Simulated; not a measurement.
A 3-atom cell of K2S started from a crystallographic database, relaxed with r2SCAN. It is cubic, Fm-3m (No. 225); a = 7.405 Å in the conventional setting, 33.84 Å³ an atom. K is surrounded by 4 S at 3.21 Å; S is surrounded by 8 K at 3.21 Å.

The axes x, y and z are those of this cell:
```yaml
crystal:
  lattice:
    - [0.00000, 3.70272, 3.70272]
    - [3.70272, 0.00000, 3.70272]
    - [3.70272, 3.70272, 0.00000]
  atoms:
    - { symbol: K, position: [0.25000, 0.25000, 0.25000] }
    - { symbol: K, position: [0.75000, 0.75000, 0.75000] }
    - { symbol: S, position: [0.00000, 0.00000, 0.00000] }
```

Unstrained: PBE gives an indirect gap of 2.381 eV, from X to Γ; the least direct gap is 2.578 eV at Γ. r2SCAN gives an indirect gap of 2.754 eV, from X to Γ; the least direct gap is 2.952 eV at Γ. The HSE06 gap is indirect, 3.309 eV (X to Γ), below the direct gap of 3.497 eV at Γ. Meshes: PBE 6×6×6, r2SCAN 6×6×6, HSE06 4×4×4. Strains are changes of length per length, and xy shears are angles. After each strain the atoms were relaxed again with r2SCAN within the symmetry that the strain leaves, so tilts or polar shifts that break it weren't tested; points keep the names that they have in the unstrained zone. Calculated for a static, non-magnetic cell.

Question: Estimate what xy shear, engineering strain (angle) +1.64 % does to the gap.

Answer: PBE: the gap goes from 2.381 to 2.367 eV (-0.014 eV). r2SCAN: the gap goes from 2.754 to 2.739 eV (-0.015 eV). HSE06: the gap goes from 3.309 to 3.295 eV (-0.014 eV). The r2SCAN energy rises by 0.3 meV an atom.

Question: Estimate what isotropic -2.68 % on every length does to the gap.

Answer: PBE: the gap goes from 2.381 to 2.591 eV (+0.210 eV). r2SCAN: the gap goes from 2.754 to 2.959 eV (+0.205 eV). HSE06: the gap goes from 3.309 to 3.543 eV (+0.234 eV). The r2SCAN energy rises by 15.3 meV an atom.

Question: Estimate what isotropic +2.95 % on every length does to the gap.

Answer: PBE: the gap goes from 2.381 to 2.163 eV (-0.218 eV). r2SCAN: the gap goes from 2.754 to 2.540 eV (-0.214 eV). HSE06: the gap goes from 3.309 to 3.065 eV (-0.244 eV). The r2SCAN energy rises by 15.0 meV an atom.

Question: One strain changed the r2SCAN stress by xx +0.72, yy +0.27, zz +0.27 GPa (compression positive) and the gap by +0.037 eV (PBE), +0.036 eV (r2SCAN), +0.043 eV (HSE06). Which kind of strain was it, and roughly how large?

Answer: Uniaxial -2.0 % along x, other directions held. The pattern of the stress gives the kind; the size needs the stiffness, so it is an estimate.

The meshes of the hybrids are coarse, so their gaps aren't converged to the digits shown.

Wall time of the runs with 3 atoms in the input: PBE single point (5 runs), 0.72 to 1.4 s each; r2SCAN single point (5 runs), 1.8 to 3.5 s each; HSE06 single point (5 runs), 20 to 31 s each. They ran on 4 threads of Intel Xeon Platinum 8488C (Sapphire Rapids). Launch command: `dft run input.yaml --threads 4 --pin off --max-ram 5529MiB --backend cpu --events-out ev --progress --plain --runs-dir out`. Each time covers all that its run computed. The hosts were shared, and the program was a development build.
